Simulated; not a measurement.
**ZnSe: checking dH/dP = V**

Theory: DFT r2SCAN, scalar-relativistic, plane waves, PAW. Settings: 500 eV cutoff, 12×12×4 k-mesh, Gaussian smearing of 0.02 eV, no spin polarisation.

Starting point, cell and atoms relaxed:

```
CELL_PARAMETERS angstrom
3.99887 0.00000 0.00000
-1.99943 3.46312 0.00000
0.00000 0.00000 6.57072
ATOMIC_POSITIONS crystal
Zn 0.33333 0.66667 0.00050
Zn 0.66667 0.33333 0.50050
Se 0.33333 0.66667 0.37450
Se 0.66667 0.33333 0.87450
```

Cell and atoms were relaxed at each target pressure within the start's symmetry (P6_3mc), at zero temperature; other phases can be more stable under pressure. H = E + PV with P the target; E is the free energy at the smearing used, whose derivative the pressure is, per atom and counted from zero pressure. The mesh named is that at zero pressure; some other pressures ran on another.

```csv
P (GPa),V (Å³/atom),E − E0 (meV),H − H0 (meV)
0,22.749,0.0,0.0
3,21.816,8.5,417.0
8,20.610,49.0,1078.0
15,19.355,137.5,1949.6
30,17.534,386.7,3670.0
60,15.350,981.8,6730.1
```

Q: Thermodynamics gives dH/dP = V along a relaxed path. Integrate V over P by the trapezoid rule and compare with the computed enthalpies.

A: With 1 eV/Å³ = 160.22 GPa, each step adds the mean volume times ΔP / 160.22:
```csv
P (GPa),∫V dP (meV),H − H0 (meV),difference (meV)
3,417.2,417.0,0.3
8,1079.2,1078.0,1.2
15,1952.3,1949.6,2.6
30,3679.1,3670.0,9.2
60,6757.8,6730.1,27.7
```

V(P) curves upward, so the trapezoid rule runs high; integrating a smooth curve through the same points puts that excess at about 28.0 meV at 60 GPa, against the 27.7 meV found.

Q: At 60 GPa, how much of the enthalpy change is stored energy and how much is the PV term?

A: E rises by 982 meV/atom and PV is 60 × 15.350 / 160.22 = 5748 meV/atom, so PV makes 85 % of ΔH. So between rival structures at high pressure a small difference in volume can outweigh the difference in energy: 1 % of this volume is worth 57.5 meV/atom at this pressure.

Q: What bulk modulus do the lowest pressures give?

A: From the pressures that the runs reached, -2.98 GPa (23.958 Å³) and 3.00 GPa (21.816 Å³), B = −ΔP/Δln V = 5.98 / 0.0936 = 64 GPa, a mean over that range.

Q: The gap is 1.699 eV at -2.98 GPa and 2.102 eV at 3.00 GPa. What pressure coefficient and volume deformation potential follow?

A: dE_g/dP = 67.3 meV/GPa, and a_V = dE_g/d ln V = −B dE_g/dP = -4.30 eV. A gap that opens under pressure, with a_V of several eV below zero, is what an s-like antibonding conduction edge gives, since compression pushes it up. If the edges move to other points of the zone within the range, this is a mean of two slopes. Gaps are generalised Kohn–Sham gaps over the whole zone.

This wurtzite form isn't the usual stable structure of the compound.

Cost: 7 runs of about 8.9 core-minutes in all, on Intel Xeon 6975P-C (Granite Rapids) (shared hosts).